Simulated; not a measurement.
# MoPd under changes of volume

One of the cells (15.492 Å³/atom); the others are scaled copies at fixed shape and fractional positions:

```
Pd Mo
1.0
     1.38767    0.80117    4.64477
    -1.38767    0.80117    4.64477
     0.00000   -1.60234    4.64477
Pd Mo
1 1
Direct
  0.50000 0.50000 0.50000
  0.00000 0.00000 0.00000
```

The cell comes from a database or a generator and needn't be the stable form of this composition.

* Program: an electronic-structure code
* Functional: PBE
* Potentials or basis: built-in PAW
* Cutoff: 420 eV (not typed: the program's choice for these potentials)
* k mesh: 11 × 11 × 11
* Occupations: fermi-dirac, width 0.05 eV
* Spin: no spin polarisation

```csv
volume (Å³/atom),energy over the lowest point (meV/atom),pressure (GPa)
14.562,33.51,14.0
14.872,12.26,8.2
15.182,1.47,3.1
15.492,0.00,-1.4
15.801,?,?
16.111,21.01,-9.0
16.421,41.77,-12.2
```

Q: What does the run at 15.801 Å³/atom give?

A: Energy over the lowest point 6.82 meV/atom; pressure -5.4 GPa.

Worked out: A Birch-Murnaghan fit of order 3 (a polynomial in V^(-2/3)) to the other rows has its minimum at 15.39 Å³/atom with B0 = V·E''(V) = 221 GPa and B' = 4.8 at fixed shape and positions, which overstates the stiffness. It gives 6.81 meV/atom at 15.801 Å³/atom, against the run's 6.82, and -dE/dV = -5.5 GPa, against -5.4.

Energies are extrapolated to zero smearing.

Timing: 7 timed runs behind this (PBE single point; inputs of 2 atoms) took 1.9 to 3.3 s of wall time each (median 2 s), on 2 threads of Arm Neoverse V2. Launch command: `dft run input.yaml --threads 2 --pin off --max-ram 5120MiB --backend cpu --events-out ev --progress --plain --runs-dir out`. The hosts were shared, so the times are rough. The program was a development build.
